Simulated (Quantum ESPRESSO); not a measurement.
TlBr:

```
Tl Br
1.0
     3.98000    0.00000    0.00000
     0.00000    3.98000    0.00000
     0.00000    0.00000    3.98000
Tl Br
1 1
Direct
  0.00000 0.00000 0.00000
  0.50000 0.50000 0.50000
```

Program: Quantum ESPRESSO 7.5. Alike in all runs: task dielectric tensor; level PBEsol; potentials or basis PseudoDojo 0.4.1 SR PBEsol standard; no spin polarisation; cell as given; cutoff (eV) 844; smearing fermi-dirac 0.05 eV. Hardware: 1 thread of Intel(R) Xeon(R) Processor @ 2.50GHz (Skylake/Cascade Lake), on a shared host.

Question: Order these runs on this cell by their wall time, lowest first.
A. k mesh 10 × 10 × 10, shifted; mesh quality not flagged
B. k mesh 4 × 4 × 4, shifted; mesh quality not flagged
C. k mesh 6 × 6 × 6, shifted; mesh quality not flagged
D. k mesh 2 × 2 × 2, shifted; mesh quality coarse

Answer: D (23 s), B (70 s), C (160 s), A (570 s).

Caveats: some runs use coarse meshes.
